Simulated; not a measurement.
The system is AlRh.

```
Rh Al
1.0
     2.97732    0.00000    0.00000
     0.00000    2.97732    0.00000
     0.00000    0.00000    2.97732
Rh Al
1 1
Direct
  0.50000 0.50000 0.50000
  0.00000 0.00000 0.00000
```

The cell comes from a database or a generator and needn't be the stable form of this composition.

Program: an electronic-structure code. Alike in all runs: task band structure; potentials or basis built-in PAW; cell as given; smearing fermi-dirac 0.05 eV. Hardware: 2 threads of Arm Neoverse V2 (shared host).

Question: Order these runs on this cell by their wall time, lowest first.
A. level r2SCAN; spin off; k mesh 9 × 9 × 9; cutoff (eV) 500
B. level revPBE; spin off; k mesh 9 × 9 × 9; cutoff (eV) 420
C. level PBEsol; spin SOC, no magnetisation; k mesh 7 × 7 × 7; cutoff (eV) 420

Answer: B (0.95 s), A (2 s), C (4.9 s).

Runs at the PBE level aren't shown here.
